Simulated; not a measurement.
# Band edges of ZnS (F-43m)

```xyz
2
Lattice="0.0000 2.6485 2.6485 2.6485 0.0000 2.6485 2.6485 2.6485 0.0000" Properties=species:S:1:pos:R:3 pbc="T T T"
Zn    3.9727    3.9727    3.9727
S     0.0000    0.0000    0.0000
```

Computed, not measured; unless marked otherwise by LDA, all-electron LAPW, scalar-relativistic. k mesh 8×8×8, fixed occupations, basis error target 1 meV/atom. The cell was relaxed by PAW under this functional, which moved its volume by -6 % from the database entry's.

Extrema are searched on a 12×12×12 mesh and refined by Newton steps; masses come from band slopes 0.005 Å⁻¹ away, 1/m* = (1/ħ²) d²E/dk², negative for holes (the finite step makes the lightest masses up to about 3 % heavy). k is in units of the reciprocal vectors.

Problem. Where are the band edges, and is the gap direct?

Solution. The valence maximum lies at Gamma (0.000, 0.000, 0.000) and the conduction minimum at Gamma (0.000, 0.000, 0.000), so the Kohn-Sham gap of 2.126 eV is direct.

Problem. What are the electron masses at the edge?

Solution. The principal masses are 0.167, 0.167, 0.167 mₑ. One valley has a density-of-states mass (m₁m₂m₃)^(1/3) = 0.167; the direction-averaged conductivity mass 3/Σ(1/mᵢ) is 0.167 mₑ.

Problem. Several bands lie at or near the hole edge, or its surface isn't an ellipsoid. What are the masses by direction?

Solution. 

```tsv
direction	branch from the edge	its level at the point (eV from the edge)	m*/mₑ
100	1	0.000	-0.63
100	2	0.000	-0.63
100	3	0.000	-0.181
110	1	0.000	-3.33
110	2	0.000	-0.63
110	3	0.000	-0.147
111	1	0.000	-1.37
111	2	0.000	-1.37
111	3	0.000	-0.138
11-2	1	0.000	-1.49
11-2	2	0.000	-0.864
11-2	3	0.000	-0.146
```

Problem. Along the Cartesian direction 010 the conduction slope is 0.2284 eV·Å one step out. What is it four steps out, and what does that say?

Solution. 0.9064 eV·Å, 3.969 times the first; a parabola would give 4, so the band is nearly parabolic here.

Problem. What electronic dielectric constant and refractive index follow from the same bands (independent particles)?

Solution. ε∞ = (6.65, 6.65, 6.65), so n ≈ √ε∞ = 2.58 (mean over directions) well under the gap and the normal reflectivity is ((n − 1)/(n + 1))² = 0.195. With the conductivity mass, a hydrogenic donor screened by ε∞ alone would bind by 13.6 eV × m*/ε∞² = 51 meV; static screening by the ions makes it shallower. Local fields, left out here, lower ε∞ by several per cent.

Problem. What gap does PAW give in the same cell?

Solution. 2.125 eV, -1 meV from the LAPW value.

Problem. Cells strained by ±0.5 % (all lengths, zz alone, equal engineering shears γ in yz, zx, xy; ions relaxed) give deformation potentials. How do the edge levels move, in eV per unit strain against the centre of the top valence set?

Solution. 

| point | k | side | bands | level (eV) | d/dlnV | d/dε_zz | d/dγ | split/ε_zz | split/γ |
| --- | --- | --- | --- | --- | --- | --- | --- | --- | --- |
| Gamma | 0.00 0.00 0.00 | valence | 3 | 0.000 | 0.00 | 0.00 | 0.00* | 3.75 | 8.57 |
| Gamma | 0.00 0.00 0.00 | conduction | 1 | 2.127 | -4.52 | -4.52 | 0.00* | – | – |
| X | 0.50 0.50 0.00 | valence | 2 | -2.472 | 3.91 | 7.68 | 0.00* | 0.00 | 11.36 |
| X | 0.50 0.50 0.00 | conduction | 1 | 3.052 | 2.36 | 6.10 | 0.00* | – | – |
| X | 0.50 0.00 0.50 | valence | 2 | -2.472 | 3.91 | 2.03 | 0.00* | 2.30 | 11.36 |
| X | 0.50 0.00 0.50 | conduction | 1 | 3.052 | 2.36 | 0.49 | 0.00* | – | – |
| L | 0.00 0.50 0.00 | valence | 2 | -0.967 | 1.58 | 1.58 | -1.80 | 5.91 | 7.57 |
| L | 0.00 0.50 0.00 | conduction | 1 | 3.204 | -1.86 | -1.86 | -4.11 | – | – |
| L | 0.50 0.50 0.50 | valence | 2 | -0.967 | 1.58 | 1.58 | 5.40 | 5.91 | 0.00 |
| L | 0.50 0.50 0.50 | conduction | 1 | 3.204 | -1.86 | -1.86 | 12.33 | – | – |

For the triplet at Γ the single level moves against the pair by 3bε_zz and by 3√3 d (γ/2), so b = -1.25 eV and d = -3.30 eV.

Sets with another level within 0.15 eV are left out, since it mixes in under strain; the reference set stays in any case. Entries marked * vanish by symmetry to first order; what they show is the residue of the finite step. These cells use a basis error target of 0.5 meV/atom.

Limits of these numbers: semilocal gaps are low, and what follows the gap (onsets, screening, light masses) shifts with it; without spin-orbit coupling, bands that meet at the valence top are not the light and heavy holes of experiment; the frozen-core PAW files of the compared runs were fitted under PBE, their cores solved anew for this functional.

Run times: 12 timed runs behind this (inputs of 2 atoms) took 1.3 to 39 s of wall time each (median 14 s), on one thread of Intel Xeon 6975P-C (Granite Rapids). Among them: LDA band structure, 27 s. Launch command: `dft run input.yaml --threads 1 --pin off --max-ram 3072MiB --backend cpu --events-out ev --progress --plain --runs-dir out`. The hosts were shared, and the program was a development build.
